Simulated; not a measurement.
Space group Cmmm (No. 65). a = 6.354 Å, b = 6.551 Å, c = 3.050 Å, α = 90.00°, β = 90.00°, γ = 90.00°
```json
{"atom": "Al", "site": "2c", "symmetry": "mmm", "x": "0.5000", "y": "0.0000", "z": "0.5000"}
{"atom": "Sb", "site": "2a", "symmetry": "mmm", "x": "0.0000", "y": "0.0000", "z": "0.0000"}
{"atom": "O", "site": "4g", "symmetry": "2mm", "x": "0.6881", "y": "0.0000", "z": "0.0000"}
{"atom": "O", "site": "4j", "symmetry": "m2m", "x": "0.5000", "y": "0.7016", "z": "0.5000"}
```

Equation of state of this AlSbO4 structure (not necessarily the ground state), with shape and atoms relaxed at each volume where symmetry leaves them free. Method: DFT PBE, scalar-relativistic, plane waves, PAW.

Plane waves to 420 eV, a k mesh through Γ of 6×6×10 on the computed 6-atom cell and Gaussian smearing (0.02 eV); no spin polarisation.

```
V (Å³/atom) E − E(largest V) (meV/atom) P (GPa) gap on mesh (eV)
      9.310                        67.58    33.21              2.87
      9.627                        12.58    22.62              2.50
      9.944                       -23.17    13.71              2.16
     10.262                       -42.68     6.24              1.85
     10.579                       -48.72     0.01              1.58
     10.896                       -43.54    -5.09              1.34
     11.214                       -29.35    -9.10              1.15
     11.637                         0.00   -12.81              0.99
```

**Question.** Fit a third-order Birch–Murnaghan equation to E(V).

**Answer.** V0 = 10.58 Å³/atom, B0 = 183 GPa, B0' = 5.6.

Spin-orbit coupling is left out, which matters for the bands of heavy elements.

Cost: 8 runs of about 5.5 core-minutes in all, on Arm Neoverse V2 (shared hosts).